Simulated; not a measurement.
MgAu:

```xyz
2
Lattice="3.2590 0.0000 0.0000 0.0000 3.2590 0.0000 0.0000 0.0000 3.2590" Properties=species:S:1:pos:R:3 pbc="T T T"
Au    0.0000    0.0000    0.0000
Mg    1.6295    1.6295    1.6295
```

- Program: an electronic-structure code
- Task: relaxation of cell and atoms
- Functional: BLYP
- Potentials or basis: built-in PAW
- Cutoff: 420 eV (not typed: the program's choice for these potentials)
- k mesh: 8 × 8 × 8
- Occupations: fermi-dirac, width 0.05 eV
- Spin: no spin polarisation

At the start: volume 17.31 Å³/atom.

Problem. How do energy, volume and symmetry change on relaxing?

Solution. It ends after 6 steps and the volume is 19.02 Å³/atom (+9.9 %); space group Pm-3m (No. 221, to 0.05 Å).

The path:
| step | energy change (eV) | largest force (eV/Å) | volume (Å³) |
| --- | --- | --- | --- |
| 1 | 0.0000 | 0.0000 | 34.61 |
| 2 | -0.0613 | 0.0000 | 39.93 |
| 3 | -0.0795 | 0.0000 | 38.36 |
| 4 | -0.0801 | 0.0000 | 38.02 |
| 5 | -0.0801 | 0.0000 | 38.04 |
| 6 | -0.0807 | 0.0000 | 38.04 |

Final structure:
```
Au Mg
1.0
     3.36326    0.00000    0.00000
     0.00000    3.36326    0.00000
     0.00000    0.00000    3.36326
Au Mg
1 1
Direct
  0.00000 0.00000 0.00000
  0.50000 0.50000 0.50000
```

Caveat: the plane-wave basis is chosen anew once the cell has moved, so the energies of steps on either side of that aren't comparable; the PAW data sets come from PBE, with cores solved anew for the run's functional, which leaves a small shift of forces and pressure.

Run time: the BLYP cell relaxation behind this (2 atoms in its input) took 5.9 s on 2 threads of Arm Neoverse V1, with a peak memory of 0.31 GiB. The command was `dft run input.yaml --threads 2 --pin off --max-ram 5632MiB --backend cpu --events-out ev --progress --plain --runs-dir out`. The host was shared with other jobs. The program was a development build.
